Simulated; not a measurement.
The cell is Ca₃BiN (Pm-3m) from a database structure; cell and atoms were relaxed with r2SCAN. It is cubic, Pm-3m (No. 221); conventional cell a = 4.886 Å, 23.33 Å³ an atom. Ca has 2 N at 2.44 Å and 4 Bi at 3.45 Å; Bi has 12 Ca at 3.45 Å; N has 6 Ca at 2.44 Å.

```
CELL_PARAMETERS angstrom
4.88588 0.00000 0.00000
0.00000 4.88588 0.00000
0.00000 0.00000 4.88588
ATOMIC_POSITIONS crystal
Ca 0.50000 0.00000 0.50000
Ca 0.00000 0.50000 0.50000
Ca 0.50000 0.50000 0.00000
Bi 0.00000 0.00000 0.00000
N 0.50000 0.50000 0.50000
```

The questions ask for values computed with a plane-wave code on this geometry. Non-magnetic throughout; all numbers are computed.

(1) What gap does r2SCAN give, and where are the band edges?

(2) How does the gap change from r2SCAN to LDA (6×6×6)?

(3) Estimate the gap with PBE on 6×6×6.

(4) Estimate the gap with PBE+SOC on 6×6×6.

(5) Estimate the gap with HSE06 on 4×4×4.

(6) What fraction of exact exchange does the dielectric-dependent hybrid take (1/ε∞ of PBE, averaged over directions)?

(7) What do these levels agree on?

## Answers

(1) The r2SCAN gap is direct at Γ: 0.73 eV.

(2) With LDA the gap is 0.34 eV and direct, at Γ. The gap differs by -0.39 eV from r2SCAN's.

(3) The PBE gap is direct at Γ: 0.37 eV. The gap differs by -0.36 eV from r2SCAN's.

(4) With PBE+SOC the gap is 0.02 eV and direct, at Γ. (This is within a few times the smearing of 0.02 eV, so the filling near the edges can be smeared.) Spin-orbit coupling itself accounts for -0.350 eV. The gap differs by -0.71 eV from r2SCAN's.

(5) HSE06 gives a direct gap of 1.06 eV at Γ. The gap differs by +0.33 eV from r2SCAN's.

(6) 0.079.

(7) r2SCAN covers 52 % of the step from PBE to HSE06, while HSE06 needs about 11 times r2SCAN's rough cost (on a coarser mesh). For gaps to 0.1 eV, spin-orbit coupling (up to 0.350 eV on PBE's least or direct gap) has to be included. All these functionals give a gap of the same kind, direct.

Only the levels marked +SOC include spin-orbit coupling.

Gaps or overlaps of about a tenth of an eV are at the limit of these meshes: between the points read a gap can be smaller or closed.

Small gaps with spin-orbit coupling can be splittings of inverted bands, not the fundamental gap; semilocal functionals often invert bands that the real crystal keeps in order.

Gaps under 0.1 eV (PBE+SOC) can't be told from a closed one: the bands may be in normal order or already inverted, which a gap's size doesn't show.

Time and hardware: 11 timed runs behind this (inputs of 5 atoms) needed 1.4 to 42 s of wall time each (median 9.8 s), on 4 threads of Arm Neoverse V2. Of these: LDA single point, 1.4 s; PBE band structure, 2.3 s; r2SCAN single point, 2.8 s; PBE relaxation, 3.4 s; r2SCAN relaxation, 7.8 s; HSE06 single point, 30 s. Launch command: `dft run input.yaml --threads 4 --pin off --max-ram 5529MiB --backend cpu --events-out ev --progress --plain --runs-dir out`. Each time covers all that its run computed. The hosts were shared, so the times are rough. The program was a development build.
